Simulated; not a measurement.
Li₁₄P₂N₆O₃ — electrostatic potentials at the Li nuclei

Cell: a computed structure from the Materials Project (it need not be an observed phase), atoms as given.

Space group P-3 (No. 147); a = 5.6986, c = 8.0720 Å, γ = 120.00°.

```
site  Wyckoff  site symmetry       x       y       z
 Li1       6g              1  0.3784  0.0827  0.0910
 Li7       6g              1  0.0429  0.3528  0.5892
Li13       2c            3..  0.0000  0.0000  0.2497
   P       2d            3..  0.6667  0.3333  0.7741
   N       6g              1  0.3769  0.0713  0.8258
 O23       2d            3..  0.6667  0.3333  0.5536
 O25       1b           -3..  0.0000  0.0000  0.5000
```

One atom of each set is listed.

Level of theory: DFT, r2SCAN, plane waves and PAW, scalar-relativistic, 500 eV cutoff, Γ-centred 5×5×3 k-points, Fermi–Dirac smearing 0.02 eV.

The potential at a nucleus is that of all electrons and the other nuclei. A higher potential binds the core electrons more strongly, so differences between sites of one element are the initial-state part of core-level shifts.

Task: Rank the Li sites by the potential at the nucleus, lowest first, and give each against the lowest.
A. Li7: 1 N at 1.99 Å, 3 O at 2.03–2.11 Å; also 1 Li at 2.30 Å
B. Li13: 1 O at 2.02 Å, 3 N at 2.07 Å; also 3 Li at 2.30 Å
C. Li1: 4 N at 2.03–2.14 Å; also 1 Li at 2.34 Å

Result: B (0.00 V), C (0.13 V), A (0.94 V).

Time and hardware: the run behind this (25 atoms in its input) took 67 s on one thread of Arm Neoverse V1. The command was `dft run input.yaml --threads 1 --pin off --max-ram 2560MiB --backend cpu --events-out ev --progress --plain --runs-dir out`. The host was shared, so the time is rough. The program was a development build.
